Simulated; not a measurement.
# SiC (F-43m): phonons and dielectric response

Aim: the lattice vibrations of SiC (F-43m) at its relaxed cell, and whether any of them is unstable, with its dielectric response.

The COD entry's cell or inner coordinates are ideal or old and differ from later refinements, so a difference from it is no clean test against experiment.

Computed with an electronic-structure code (DFT r²SCAN, scalar-relativistic, plane waves, PAW, unless a step's input says otherwise).

4 further runs of the same task are left out: 4 set aside as unsound or not needed.

## (1) The structure to begin with

Symmetry: F-43m, No. 216, cubic system. The conventional cell has a = 4.356 Å, b = 4.356 Å, c = 4.356 Å, α = 90.00°, β = 90.00°, γ = 90.00°. Around Si (site symmetry -43m) lie 4 C at 1.89 Å. Around C (site symmetry -43m) lie 4 Si at 1.89 Å.

As a file:

```xyz
2
Lattice="0.0000 2.1781 2.1781 2.1781 0.0000 2.1781 2.1781 2.1781 0.0000" Properties=species:S:1:pos:R:3 pbc="T T T"
Si    0.0000    0.0000    0.0000
C     3.2672    3.2672    3.2672
```

This cell comes from an earlier session at r²SCAN: 10.334 Å³/atom at 0.01 GPa, on a 10×10×10 mesh.

## (2) Response at Γ by perturbation theory

Contents of input.yaml:

```yaml
crystal:
  lattice:
    - [0.0, 2.1781342462, 2.1781342462]
    - [2.1781342462, 0.0, 2.1781342462]
    - [2.1781342462, 2.1781342462, 0.0]
  atoms:
    - { symbol: Si, position: [0.0, 0.0, 0.0] }
    - { symbol: C, position: [0.75, 0.75, 0.75] }
basis:
  ecutwfc: 500
  ecutrho_ratio: 4
kpoints:
  mp_grid: { grid: [10, 10, 10] }
hamiltonian:
  xc: r2scan
scf:
  occupations: { method: fixed }
output: {}
phonons:
  method: dfpt
  dielectric: true
  rigid_motions: translations
```

Launch:

```console
> dft run input.yaml --threads 4 --pin off --max-ram 7168MiB --backend cpu --events-out ev --progress --plain --runs-dir out
```

Standard output, cut to the lines that bear on the results:

```text
Warning: RAYON_NUM_THREADS=4 ignored (pool sized by the plan → 4); use --threads N
[...]
Pseudopotentials: kind: paw
Pseudopotential: Si, paw, valence charge 4, recommended cutoff 500 eV (meta_gga), Si.paw
Pseudopotential: C, paw, valence charge 4, recommended cutoff 500 eV (meta_gga), C.paw
Functional definition: r2SCAN
[...]
Crystal: 2 atoms, lattice volume = 20.667 Å³
Basis set: ecut = 500 eV, 531 PW (Γ), exchange–correlation on 120×120×120 points (125 copies of the dense FFT grid, shifted against one another)
Bands: 8, of which v1, the nominal top of the filled ones, is band 4 counted from 1 (3 counted from 0)
Symmetry: 24 space group operations
k-points: 171 of 1000 (irreducible under 4 space group operations, time reversal used)
[...]
SCF iter   1: F=—  HF=-891.289578 eV  |F-HF|=—  |Δ(HF+E_count)|=         —  Δρ=5.87e-3  dr2=4.79e-3  dr2_τ=1.95e-1  ethr=1.77e-3  ⟨swp⟩=5.1  Hψ=9740  notcnv=0  defer=312
[...]
NSCF: frozen V_eff on 2 k-points
DFPT response loops at Γ: preconditioner auto → none (the input reference at scf.mixing.eps_inf says where Resta's filter doesn't serve); β = 0.50; Broyden in place of MSR1
── the response to a field inside a basis, on 10×10×10 k-points: an SCF that follows is theirs, and a resumed run solves both again ──
Bands: 5, of which v1, the nominal top of the filled ones, is band 4 counted from 1 (3 counted from 0)
[...]
Eigensolver: Dense (110 Hₖ)
[...]
  ε⁰ (static dielectric tensor: ions relaxed, cell fixed):
        9.802741    -0.000000    -0.000000
       -0.000000     9.802741    -0.000000
       -0.000000    -0.000000     9.802741
  ε⁰ − ε∞ (ionic part):
        3.281501    -0.000000    -0.000000
       -0.000000     3.281501    -0.000000
       -0.000000    -0.000000     3.281501
  softest optical mode at Γ: 798.62 cm⁻¹; the repairs (sum rule, projections) moved no ω² at Γ by more than (4.32 cm⁻¹)²
  Born effective charges Z* (e; rows j = field, columns β = displacement):
    site 0:
         2.71947    0.00000   -0.00000
        -0.00000    2.71947    0.00000
         0.00000    0.00000    2.71947
    site 1:
        -2.71947   -0.00000    0.00000
         0.00000   -2.71947   -0.00000
        -0.00000   -0.00000   -2.71947
  Z* charge neutrality: 1.161e-4 e pre-enforcement
  solved inside a basis spanned on kpoints, on 10×10×10 k-points, its susceptibility summed on 14×14×14: ε∞ is read to err by 1.7e-2, Z* by 8.6e-3 e (field_mesh: kpoints solves on kpoints); Z* is corrected for what the basis lacks
  optical modes at Γ without the LO–TO term, one row a degenerate level:
      ω (cm⁻¹)  modes    IR ((D/Å)²/amu)
        798.62      3            60.8414
  optical modes at Γ + LO–TO along q̂ = [1.0000, 0.0000, 0.0000]:
      ω (cm⁻¹)  modes    IR ((D/Å)²/amu)
        798.62      2            40.5610
        979.15      1            20.2805
  optical modes at Γ + LO–TO along q̂ = [0.0000, 1.0000, 0.0000]:
      ω (cm⁻¹)  modes    IR ((D/Å)²/amu)
        798.62      2            40.5610
        979.15      1            20.2805
  optical modes at Γ + LO–TO along q̂ = [0.0000, 0.0000, 1.0000]:
      ω (cm⁻¹)  modes    IR ((D/Å)²/amu)
        798.62      2            40.5610
        979.15      1            20.2805
```

It took 48 s on 4 threads of Intel Xeon at 2.50GHz (Skylake/Cascade Lake), shared host; peak memory 0.78 GiB.

## (3) The dielectric function

Changes to input.yaml since step 2:

```diff
@@ -16,7 +16,9 @@
 scf:
-  occupations: { method: fixed }
-output: {}
-phonons:
-  method: dfpt
-  dielectric: true
-  rigid_motions: translations
+  occupations: { method: gaussian, width: 0.05 }
+  n_extra_bands: 20
+output:
+  forces: true
+  stress: true
+  eigenvalues: true
+  optics: { de: 0.05 }
+  efg: {}
```

Launch:

```console
> dft run input.yaml --threads 4 --pin off --max-ram 7168MiB --backend cpu --events-out ev --progress --plain --runs-dir out
```

Standard output:

```text
Warning: RAYON_NUM_THREADS=4 ignored (pool sized by the plan → 4); use --threads N
scf.n_extra_bands = 20 over 4 filled bands (N_el = 8.0): the run solves 24 bands
Engine: dft, x86_64-unknown-linux-gnu
Pseudopotentials: kind: paw
Pseudopotential: Si, paw, valence charge 4, recommended cutoff 500 eV (meta_gga), Si.paw
Pseudopotential: C, paw, valence charge 4, recommended cutoff 500 eV (meta_gga), C.paw
Functional definition: r2SCAN
  parameter k0 = 0.174
  parameter k1 = 0.065
  parameter a1 = 4.9479
  exchange = r2scan_x(k0 = k0, k1 = k1, a1 = a1)
  correlation = r2scan_c
Crystal: 2 atoms, lattice volume = 20.667 Å³
Basis set: ecut = 500 eV, 531 PW (Γ), exchange–correlation on 96×96×96 points (64 copies of the dense FFT grid, shifted against one another)
Bands: 24, of which v1, the nominal top of the filled ones, is band 4 counted from 1 (3 counted from 0)
Symmetry: 24 space group operations
Space group: F-43m (ITA 216), of the structure as read, at distance tolerance 2.7e-5 Å
k-points: 47 of 1000 (time reversal used)
Non-local potential: Si, projectors of the file, l = 0: 2, l = 1: 2, l = 2: 2
Non-local potential: C, projectors of the file, l = 0: 2, l = 1: 2, l = 2: 1
PAW form: soft (Blöchl's): semilocal exchange-correlation on the pseudo side does not see the compensation charge
PAW frozen core: Si, regenerated for the run's functional (the file was generated under x = pbe(κ = 0.804, μ = 0.2195149727645171), c = pbe(β = 0.06672455060314922))
PAW frozen core: C, regenerated for the run's functional (the file was generated under x = pbe(κ = 0.804, μ = 0.2195149727645171), c = pbe(β = 0.06672455060314922))
PAW one-centre angular grid: Si, 302 points (default); XC on 160 Gauss nodes
PAW one-centre angular grid: C, 302 points (default); XC on 239 of its mesh's 2573 points in the sphere
Initial density: superposition of atomic densities (neutral atoms: chi_scale 0, normalization atom), corrected by the library's trained network
Initial wavefunctions: pseudopotential atomic-orbital guess
Functional: x = r2scan, c = r2scan; τ floored in thin density (d = 2e-4 eV/Å³)
SCF iter   1: F=—  HF=-891.289636 eV  |F-HF|=—  |Δ(HF+E_count)|=         —  Δρ=5.87e-3  dr2=4.82e-3  dr2_τ=1.95e-1  ethr=1.77e-3  ⟨swp⟩=5.5  Hψ=6106  notcnv=0  defer=460
preconditioner: auto → none  [insulator: Δε(μ)=1.660 eV  Ē_g=33.270 eV  σ=0.050 eV  W_gap=1.00  n_scr=0 (ndim 8)  ℏωp=23.1 eV  f_vac=0.000  D(μ)=0.00/eV (n_scr^D=0)  ε∞_Penn≈1.5]
SCF iter   2: F=—  HF=-891.333921 eV  |F-HF|=—  |Δ(HF+E_count)|=   4.43e-2  Δρ=3.99e-3  dr2=1.77e-3  dr2_τ=3.52e-5  ethr=6.02e-5  ⟨swp⟩=2.0  Hψ=1954  notcnv=0  defer=678
SCF iter   3: F=—  HF=-891.333884 eV  |F-HF|=—  |Δ(HF+E_count)|=   3.78e-5  Δρ=9.94e-4  dr2=1.62e-4  dr2_τ=5.76e-6  ethr=2.21e-5  ⟨swp⟩=2.8  Hψ=763  notcnv=0  defer=678
SCF iter   4: F=—  HF=-891.333913 eV  |F-HF|=—  |Δ(HF+E_count)|=   2.90e-5  Δρ=9.49e-5  dr2=1.29e-6  dr2_τ=3.17e-7  ethr=2.03e-6  ⟨swp⟩=2.5  Hψ=622  notcnv=0  defer=678
SCF iter   5: F=—  HF=-891.333913 eV  |F-HF|=—  |Δ(HF+E_count)|=   1.56e-7  Δρ=5.55e-5  dr2=5.58e-7  dr2_τ=2.08e-8  ethr=1.61e-8  ⟨swp⟩=2.0  Hψ=620  notcnv=0  defer=678
SCF iter   6: F=—  HF=-891.333913 eV  |F-HF|=—  |Δ(HF+E_count)|=   4.70e-8  Δρ=2.44e-5  dr2=1.04e-7  dr2_τ=7.26e-10  ethr=6.97e-9  ⟨swp⟩=1.8  Hψ=555  notcnv=0  defer=678
SCF iter   7: F=—  HF=-891.333913 eV  |F-HF|=—  |Δ(HF+E_count)|=   4.57e-9  Δρ=4.61e-6  dr2=3.72e-9  dr2_τ=2.87e-11  ethr=1.30e-9  ⟨swp⟩=2.0  Hψ=638  notcnv=0  defer=678
SCF iter   8: F=—  HF=-891.333913 eV  |F-HF|=—  |Δ(HF+E_count)|=  7.89e-11  Δρ=5.37e-7  dr2=4.92e-11  dr2_τ=3.92e-13  ethr=4.66e-11  ⟨swp⟩=2.1  Hψ=628  notcnv=0  defer=678
SCF iter   9: F=-891.333913 eV  HF=-891.333913 eV  |F-HF|=9.09e-13  |Δ(HF+E_count)|=  3.64e-12  Δρ=4.68e-8  dr2=3.56e-13  dr2_τ=3.23e-15  ethr=1.00e-12  ⟨swp⟩=11.9  Hψ=7274  notcnv=0
SCF 1 converged in 9 iterations: F = -891.333913 eV  dr2 = 3.56e-13
Optics k sum: 0 of 47 k-points
[...]
NSCF: frozen V_eff on 1 k-points
NSCF: frozen V_eff on 1 k-points
SCF converged after 9 iterations
Free energy (F): -891.333913 eV
Harris-Foulkes:  -891.333913 eV  (|F-HF|=9.09e-13)
Internal energy: -891.333913 eV  (E = F + TS)
E sigma→0 (E₀):  -891.333913 eV
Fermi energy:    10.232891 eV
--- Per-component energies (eV) ---
  E_band       = 25.563020
  E_kinetic    = 136.039403
  E_local      = -103.553593  (includes V_loc(G=0)·N_el)
  E_nonlocal   = 50.371438
  E_hartree    = 32.459290
  E_xc         = -101.358746
  E_vxc        = -118.638288  (∫ρ·V_xc dr)
  E_paw        = -620.293532  (= ΣΔE_a)
  E_vpaw       = -9.143329  (= ΣTr[D̂ρ^β])
  E_aug_tail   = 0.000008  (compensation charges beyond the density's cutoff)
  E_vtau       = 5.568798  (kinetic-family band-sum trace: ∫τ·v_τ [+ j·A + Jᵃ·Aᵃ] dr)
  E_ewald      = -284.896975
  E_core_change = -0.101207  (= ΣΔE_core)
  E_smearing   = -0.000000  (= −TS)
  E_closure    = -0.000000  (closes the sum)
  Σ components = -891.333913   (vs F -891.333913, Δ=0.00e0)
--- Forces (eV/Å), atoms counted from 1 ---
  atom   1  Si    -0.00000000     0.00000000     0.00000000
  atom   2  C      0.00000000    -0.00000000    -0.00000000
  max |Σ_I F_I| component: 3.70e-17 eV/Å
--- Stress (GPa, compression-positive) ---
        0.009901       0.000000      -0.000000
        0.000000       0.009901       0.000000
       -0.000000       0.000000       0.009901
  P = ⅓ Tr σ = 0.0099 GPa (0.099 kbar)
--- PAW observables at the nuclei: V_zz in 10²¹ V/m², potentials from the cell's mean, atoms counted from 1 ---
  atom   1  Si V_zz =    -0.000000   η = 0.0000   by run symmetry: forbidden
            electrostatic potential = -1361.579862 V   contact ρ = none
  atom   2  C  V_zz =    -0.000000   η = 0.0000   by run symmetry: forbidden
            electrostatic potential = -418.557244 V   contact ρ = none
--- Band table (eV; the first three rows and the last of 47) ---
  k-point 0: bands = ["-6.8136", "9.3762", "9.3762", "9.3762", "16.1927", "17.2355", "17.2355", "17.2355", "24.5514", "24.5514", "27.1609", "27.7333", "27.7333", "27.7333", "34.2870", "44.9043", "44.9043", "44.9043", "52.9048", "52.9048", "52.9048", "54.1031", "54.1031", "58.9687"]
  k-point 1: bands = ["-6.6110", "8.3264", "9.2366", "9.2366", "16.4539", "17.4934", "17.4934", "17.5720", "23.6224", "23.6224", "26.7540", "28.3764", "29.3137", "29.3137", "35.4487", "44.0150", "44.3869", "44.3869", "50.9432", "50.9432", "53.4322", "53.8205", "53.8205", "59.1756"]
  k-point 2: bands = ["-6.0131", "6.1158", "8.9152", "8.9152", "16.1507", "17.8701", "17.8701", "18.9116", "22.9647", "22.9647", "25.8041", "30.5581", "32.0588", "32.0588", "37.8180", "42.4734", "42.4734", "42.5272", "48.7778", "48.7778", "53.7370", "54.1203", "54.1203", "59.7773"]
  k-point 46: bands = ["-1.5238", "2.0151", "4.3970", "4.6752", "14.5392", "18.0844", "20.1323", "21.4095", "24.6853", "28.0204", "31.7044", "34.8018", "35.6607", "38.5740", "38.7843", "39.1722", "40.8013", "40.9716", "45.3543", "48.0461", "48.2582", "52.0402", "53.0512", "54.0212"]
```

Run time: 11 s. Hardware: 4 threads of Intel Xeon at 2.50GHz (Skylake/Cascade Lake), shared host; peak memory 0.59 GiB.

The dielectric function (isotropic):

```tsv
energy (eV)	ε2 xx	ε1 xx
0.00	0.00	6.54
0.25	0.00	6.54
0.50	0.00	6.56
0.75	0.00	6.58
1.00	0.00	6.62
1.25	0.00	6.68
1.50	0.00	6.74
1.75	0.00	6.82
2.00	0.00	6.91
2.25	0.00	7.03
2.50	0.00	7.16
2.75	0.00	7.31
3.00	0.00	7.49
3.25	0.00	7.70
3.50	0.00	7.95
3.75	0.00	8.24
4.00	0.00	8.60
4.25	0.00	9.04
4.50	0.00	9.60
4.75	0.00	10.38
5.00	0.18	11.80
5.25	1.71	12.80
5.50	2.74	13.25
5.75	3.81	13.88
6.00	5.20	14.57
6.25	7.05	15.07
6.50	9.14	15.13
6.75	11.19	15.03
7.00	13.82	16.20
7.25	22.55	13.03
7.50	25.03	3.39
7.75	18.15	-6.10
8.00	9.18	-3.41
8.25	8.27	0.94
8.50	8.94	3.91
8.75	16.18	2.88
9.00	14.42	-1.72
9.25	12.45	-4.50
9.50	10.12	-4.77
9.75	8.81	-4.58
10.00	7.97	-4.73
10.25	7.04	-4.72
10.50	6.27	-4.72
10.75	5.42	-4.59
11.00	4.82	-4.40
11.25	4.16	-4.11
11.50	3.77	-3.81
11.75	3.42	-3.55
12.00	3.13	-3.31
```

[end of part 1 of 2]
